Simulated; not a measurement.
Settings compared: ScF₃

Launch command:

```bash
dft run input.yaml --threads 1 --pin off --max-ram 2560MiB --backend cpu --events-out ev --progress --plain --runs-dir out
```

The input file (plane waves):

```yaml
crystal:
  lattice:
    - [2.58992309, 1.49529336, 4.64514402]
    - [-2.58992309, 1.49529336, 4.64514402]
    - [0.0, -2.99058672, 4.64514402]
  atoms:
    - { symbol: Sc, position: [0.0, 0.0, 0.0] }
    - { symbol: Sc, position: [0.5, 0.5, 0.5] }
    - { symbol: F, position: [0.8523, 0.25, 0.6477] }
    - { symbol: F, position: [0.6477, 0.8523, 0.25] }
    - { symbol: F, position: [0.25, 0.6477, 0.8523] }
    - { symbol: F, position: [0.1477, 0.75, 0.3523] }
    - { symbol: F, position: [0.3523, 0.1477, 0.75] }
    - { symbol: F, position: [0.75, 0.3523, 0.1477] }
  symmetry: { tolerance: 0.0003 }
kpoints:
  mp_grid: { grid: [4, 4, 4], shift: [0, 0, 0] }
magnetization:
  spin_polarized: false
scf:
  occupations: { method: fermi_dirac, width: 0.0374 }
hamiltonian:
  pseudopotentials: { kind: paw }
  xc: pbe
basis:
  ecutwfc: 420
output:
  forces: true
  stress: true
  eigenvalues: true
```

Origin of the cell: a database entry, scaled a little.

Output of this run (shortened):

```
Warning: crystal.lattice misses the space group found at crystal.symmetry.tolerance 3.0e-4 in a digit that the deck types, which is why this is a warning: making the lattice exact moves one o […]
Pseudopotentials: kind: paw
Pseudopotential: Sc, paw, valence charge 11, recommended cutoff 420 eV (normal), Sc.paw
Pseudopotential: F, paw, valence charge 7, recommended cutoff 420 eV (normal), F.paw
Functional definition: PBE
  exchange = pbe_x(kappa = kappa, mu = beta*pi^2/3)
  correlation = pbe_c(beta = beta)
Crystal: 8 atoms, lattice volume = 107.935 Å³
Basis set: ecut = 420 eV, 2115 PW (Γ), exchange–correlation on 80×80×80 points (8 copies of the dense FFT grid, shifted against one another)
Bands: 40, of which v1, the nominal top of the filled ones, is band 32 counted from 1 (31 counted from 0)
Symmetry: 12 space group operations
Space group: R-3c (ITA 167), of the structure as read, at distance tolerance 1.4e-3 Å
[… 5 lines left out …]
Initial density: superposition of atomic densities (neutral atoms: chi_scale 0, normalization atom), corrected by the library's trained network
Functional: x = pbe(κ = 0.804, μ = 0.219515), c = pbe(β = 0.066725)
SCF iter   1: F=—  HF=-9136.355174 eV  Δρ=8.88e-4  dr2=1.00e-3
SCF iter   2: F=—  HF=-9136.355413 eV  Δρ=4.70e-4  dr2=2.60e-4  defer=1
SCF iter   3: F=—  HF=-9136.355645 eV  Δρ=2.28e-4  dr2=6.03e-5  defer=1
SCF iter   4: F=—  HF=-9136.355658 eV  Δρ=5.68e-5  dr2=4.76e-6  defer=1
SCF iter   5: F=—  HF=-9136.355662 eV  Δρ=1.75e-5  dr2=2.43e-7  defer=1
SCF iter   6: F=-9136.355662 eV  HF=-9136.355662 eV  Δρ=2.71e-6  dr2=6.97e-9
SCF 1 converged in 6 iterations: F = -9136.355662 eV  dr2 = 6.97e-9
SCF converged after 6 iterations
Free energy (F): -9136.355662 eV
Harris-Foulkes:  -9136.355662 eV  (|F-HF|=2.03e-8)
Internal energy: -9136.355662 eV  (E = F + TS)
E sigma→0 (E₀):  -9136.355662 eV
Fermi energy:    4.786558 eV
--- Per-component energies (eV) ---
  E_band       = -670.204161
  E_kinetic    = 1774.611675
  E_local      = -5947.006117  (includes V_loc(G=0)·N_el)
  E_nonlocal   = 595.876993
  E_hartree    = 2204.888684
  E_xc         = -692.661604
  E_vxc        = -878.786496  (∫ρ·V_xc dr)
  E_paw        = -3112.495491  (= ΣΔE_a)
  E_vpaw       = -624.688512  (= ΣTr[D̂ρ^β])
  E_aug_tail   = 0.012385  (compensation charges beyond the density's cutoff)
  E_ewald      = -3959.582186
  E_smearing   = -0.000000  (= −TS)
  Σ components = -9136.355662   (vs F -9136.355662, Δ=0.00e0)
--- Forces (eV/Å), atoms counted from 1 ---
  atom   1  Sc     0.000000    -0.000000     0.000000
  atom   2  Sc     0.000000     0.000000     0.000000
  atom   3  F      0.247841     0.429273     0.000000
  atom   4  F     -0.495682    -0.000000     0.000000
  atom   5  F      0.247841    -0.429273    -0.000000
  atom   6  F     -0.247841    -0.429273    -0.000000
  atom   7  F      0.495682     0.000000    -0.000000
  atom   8  F     -0.247841     0.429273     0.000000
  max |Σ_I F_I| component: 5.55e-17 eV/Å
--- Stress (GPa, compression-positive) ---
       13.349305       0.000000       0.000000
        0.000000      13.349305       0.000000
       -0.000000       0.000000      12.969336
  P = ⅓ Tr σ = 13.2226 GPa (132.226 kbar)
```

The same input was run again with these changes:

1. `hamiltonian.xc` pbe → revpbe
2. `basis.ecutwfc` 420 → "400 eV"; `scf.mixing.algorithm` default → broyden; `scf.mixing.beta` default → 0.5; `scf.mixing.ndim` default → 8
3. `basis.xc_grid` default → 3
4. `basis.ecutwfc` 420 → "550 eV"; `scf.initial_density.chi_scale` default → 0.0

| run | end | SCF iterations | P (GPa) | max force component (eV/Å) | moment (μB) | ΔE(σ→0) (meV/atom) |
| --- | --- | --- | --- | --- | --- | --- |
| base | converged | 6 | 13.22 | 0.496 | – | 0 |
| 1 | converged | 6 | 16.17 | 0.573 | – | – |
| 2 | converged | 6 | 13.21 | 0.495 | – | 6.43 |
| 3 | converged | 6 | 13.22 | 0.496 | – | -0.01 |
| 4 | converged | 8 | 13.22 | 0.496 | – | -3.56 |

Energies are compared only where functional, datasets, charge and starting cell are the same.

Run 1: forces of this functional can be a tenth off on datasets made under PBE.
Run 2: the cutoff lies below the datasets' advice.

The base run took 2.8 s on 1 thread of Intel(R) Xeon(R) Platinum 8488C (Sapphire Rapids) (shared host), peak memory 0.44 GiB, from the program's own first density.
